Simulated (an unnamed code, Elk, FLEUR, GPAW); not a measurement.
## Fitting the PBE energy curve of CdSe

```
Cd Se
1.0
     0.00000    3.07027    3.07027
     3.07027    0.00000    3.07027
     3.07027    3.07027    0.00000
Cd Se
1 1
Direct
  0.00000 0.00000 0.00000
  0.25000 0.25000 0.25000
```

The cell is a database's computed one, not the measured one.

The cell was scaled at fixed shape and fractions and run with Elk, all-electron APW+lo, large basis; PBE, k mesh 8 × 8 × 8 on the cell of 2 atoms, fermi-dirac occupations of 0.05 eV, no spin polarisation, no spin-orbit coupling. Energies are those that the program minimises, any entropy of the smearing included.

```tsv
V (Å³/atom)	energy over the lowest row (meV/atom)
27.2056	35.65
27.7844	20.31
28.3633	?
28.9421	2.97
29.5210	0.00
30.0998	0.36
30.6786	3.64
```

Problem. Fit the third-order Birch-Murnaghan form, give V0, B0 and B′, and predict the energy left open.

Solution. With y = (V0/V)^(2/3), E = E0 + (9 V0 B0/16) [(y - 1)³ B′ + (y - 1)² (6 - 4y)]. Least squares through the rows shown give V0 = 29.7443 Å³/atom, E0 = -0.22 meV, B0 = 44.76 GPa (1 eV/Å³ = 160.218 GPa) and B′ = 4.71, with a largest miss of 0.02 meV. At V = 28.3633 the form with these constants gives 9.58 meV; the run gave 9.58 meV an atom. Other set-ups at this level, from all their volumes (Å³/atom, GPa): unnamed code, unnamed-code PAW (earlier soft set): V0 29.736, B0 44.79; FLEUR, all-electron, FLAPW: V0 29.749, B0 44.83; GPAW, GPAW PAW data sets (gpaw-data 1.2.1): V0 29.607, B0 45.38; the unnamed code, all-electron LAPW, scalar-relativistic: V0 29.741, B0 44.81.

The withheld point is reproduced to the printed precision, but it lies between fitted volumes, so it tests the smoothness of the curve rather than its reach under strong compression. The supplied cell, at 28.9421 Å³/atom, is already compressed relative to the PBE minimum, which suggests it was relaxed with a functional that binds more tightly.

The low stiffness reflects the open tetrahedral network and its long, strongly polar Cd-Se bonds. Compression raises the overlap repulsion, including that involving the filled Cd 4d shell, faster than bonding can compensate, hence the steeper inner wall and a positive B′. Compared with experiment, PBE makes zinc-blende CdSe too large and too soft, the usual result of its underbinding in semiconductors with heavier elements.

The all-electron results agree closely. GPAW gives a slightly smaller, stiffer crystal, probably because of its particular data sets, since the other PAW calculation follows the all-electron values. The curve doesn't settle the small energy difference between zinc blende and wurtzite.

Wall time of the runs with 2 atoms in the input, where recorded: PBE equation of state in the unnamed code (2 runs), 18 s to 2.5 min each on one thread. The times give a sense of scale. The hosts were shared with other jobs. The unnamed code was a development build.
